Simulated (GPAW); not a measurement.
Crystal: Al3Cu.

```
Cu Al
1.0
     3.92415    0.00000    0.00000
     0.00000    3.92415    0.00000
     0.00000    0.00000    3.92415
Cu Al
1 3
Direct
  0.00000 0.00000 0.00000
  0.50000 0.50000 0.00000
  0.50000 0.00000 0.50000
  0.00000 0.50000 0.50000
```

The cell comes from a database or a generator and needn't be the stable form of this composition.

Base run:

* Program: GPAW 26.7.0
* Functional: PBEsol
* Potentials or basis: PAW data sets generated in the run's folder for this functional
* Cutoff: 600 eV
* Basis: pw
* k mesh: 7 × 7 × 7
* Occupations: fermi-dirac, width 0.05 eV
* Spin: no spin polarisation

Its results: pressure -2.0 GPa.

Task: The run is repeated on the same cell with these changes: functional from PBEsol to LDA; potentials or basis from PAW data sets generated in the run's folder for this functional to the program's PAW data sets (release 1.2.1) made for this functional. What comes out?

Result: Pressure -4.9 GPa.

Caveats: with these Cu and Au data sets, volumes or pressures lay over 1.5 % or 2 GPa off other programs in two to four cells of ten.

Wall time of the runs with 4 atoms in the input: LDA band structure, 2.1 min; PBEsol band structure, 2.2 min. They ran on one thread of Intel Xeon at 2.5 GHz (Skylake/Cascade Lake). Each time covers all that its run computed. The hosts were shared with other jobs.
